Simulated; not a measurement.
Input of a run:

Contents of input.yaml:

```yaml
crystal:
  lattice:
    - [6.6350096902, -1.9927788869, 0.0]
    - [6.6350096902, 1.9927788869, 0.0]
    - [-2.0763673399, 0.0, 6.7443524632]
  atoms:
    - { symbol: Zr, position: [0.89897747, 0.89897747, 0.78825002] }
    - { symbol: Zr, position: [0.80723488, 0.80723488, 0.21204798] }
    - { symbol: Zr, position: [0.19276512, 0.19276512, 0.78795202] }
    - { symbol: Zr, position: [0.10102253, 0.10102253, 0.21174998] }
    - { symbol: O, position: [0.94100373, 0.94100373, 0.12188958] }
    - { symbol: O, position: [0.35592178, 0.35592178, 0.79074856] }
    - { symbol: O, position: [0.8701711, 0.8701711, 0.49545385] }
    - { symbol: O, position: [0.73976128, 0.73976128, 0.85403221] }
    - { symbol: O, position: [0.26023872, 0.26023872, 0.14596779] }
    - { symbol: O, position: [0.1298289, 0.1298289, 0.50454615] }
    - { symbol: O, position: [0.64407822, 0.64407822, 0.20925144] }
    - { symbol: O, position: [0.05899627, 0.05899627, 0.87811042] }
hamiltonian:
  xc: pbesol
  pseudopotentials: { kind: paw }
  dispersion: d3bj
kpoints:
  mp_grid: { grid: [7, 7, 4] }
scf:
  occupations: { method: fermi_dirac, width: 0.05 }
output:
  forces: true
  stress: true
  eigenvalues: true
  write_density: true
  write_potential: true
  elf: true
  volumetric_format: npy
relax:
  f_tol: 0.01
  max_steps: 40
  cell: { stress_tol: 0.05 }
```

Potentials or basis: built-in PAW.

The run is started by

```sh
$ dft run input.yaml --threads 4 --pin off --max-ram 11264MiB --backend cpu --events-out ev --progress --plain --runs-dir out
```

(1) What does it give for the relaxed volume?

(2) What does it give for the relaxed cell?

(3) Estimate the band gap on the k mesh.

Answers

(1) 14.51 Å³/atom.

(2) a = 6.870 Å, b = 6.870 Å, c = 7.004 Å, α = 106.52°, β = 106.52°, γ = 33.46°.

(3) 4.49 eV, indirect (least direct gap 4.69 eV).

Caveat: odd divisions of the mesh miss points on the zone boundary, where band edges often lie, so the gap on the mesh can be too wide; the plane-wave basis is chosen anew once the cell has moved, so the energies of steps on either side of that aren't comparable; the pressure holds a Pulay correction of +0.6 GPa for the finite cutoff; the PAW data sets come from PBE, with cores solved anew for the run's functional, which leaves a small shift of forces and pressure.

Timing: a run of the PBEsol+D3(BJ) cell relaxation behind this (12 atoms in its input) took 2.5 min of wall time on 4 threads of Arm Neoverse V1, with a peak memory of 0.91 GiB. The host was shared, so the time is rough. The program was a development build.
